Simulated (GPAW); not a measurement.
Runs of GPAW 26.7.0 on SiC. It takes space group P6_3mc (No. 186, hexagonal). The conventional cell has a = 3.076 Å, b = 3.076 Å, c = 10.071 Å, α = 90.00°, β = 90.00°, γ = 120.00°. Si (site symmetry 3m) has 4 C at 1.88 to 1.89 Å as nearest neighbours. Si (site symmetry 3m) has 4 C at 1.88 to 1.89 Å as nearest neighbours. C (site symmetry 3m) has 4 Si at 1.88 to 1.89 Å as nearest neighbours. C (site symmetry 3m) has 4 Si at 1.88 to 1.89 Å as nearest neighbours. The cell is a database's computed one.

```tsv
task	level	potentials or basis	cell	optimizer	fmax	max steps	eigensolver	band path	gap on the mesh (eV)	pressure (GPa)	relaxed volume (Å³/atom)	largest force (eV/Å)
relaxation of cell and atoms	BP86	PAW data sets generated in the run's folder for this functional, pw	relaxed	BFGS	0.02 eV/Å	60	-	-	2.29	0.1	10.60	-
relaxation of cell and atoms	revPBE	the program's PAW data sets (release 1.2.1) made for this functional, pw	relaxed	FIRE	0.05 eV/Å	60	-	-	2.22	0.5	10.65	-
relaxation of cell and atoms	AM05	PAW data sets generated in the run's folder for this functional, pw	relaxed	LBFGS	0.05 eV/Å	100	-	-	2.12	0.0	10.37	0.02
relaxation of cell and atoms	revTPSS	GPAW PAW data sets (gpaw-data 1.2.1), pw	relaxed	LBFGS	0.05 eV/Å	100	davidson	-	(a)	0.0	10.41	0.01
relaxation of cell and atoms	WC	PAW data sets generated in the run's folder for this functional, pw	relaxed	LBFGS	0.05 eV/Å	60	-	-	2.14	0.0	10.38	0.01
band structure	M06-L	GPAW PAW data sets (gpaw-data 1.2.1), pw	as given	-	-	-	-	GMKGALHA,LM,KH	2.33	(b)	-	0.03
band structure	SOGGA	PAW data sets generated in the run's folder for this functional, pw	as given	-	-	-	-	GMKGALHA,LM,KH	2.11	1.4	-	-
relaxation of cell and atoms	RPBE+D3	the program's PAW data sets (release 1.2.1) made for this functional, pw	relaxed	FIRE	0.05 eV/Å	100	-	-	2.23	0.3	10.50	-
```

Alike in all rows: no spin polarisation; k mesh 6 × 6 × 2; cutoff (eV) 800; smearing fermi-dirac 0.05 eV.

Fill in the values left out.

(a) 2.10; (b) -2.8.

Caveats: the real-space grid changes only in steps as the cell moves (some runs); the PAW data sets were made with another functional, which shifts forces and pressure a little (some runs).

A k mesh can miss the band edges.

Run times: 8 timed runs behind this (inputs of 8 atoms) took 93 s to 6.7 min of wall time each (median 3.7 min), on one thread of various AMD EPYC and Intel Xeon processors. Among them: BP86 cell relaxation, 93 s; AM05 cell relaxation, 98 s; revPBE cell relaxation, 3.5 min; RPBE+D3 cell relaxation, 3.9 min; SOGGA band structure, 4.8 min; M06-L band structure, 6.7 min. Each time covers all that its run computed. The hosts were shared with other jobs.
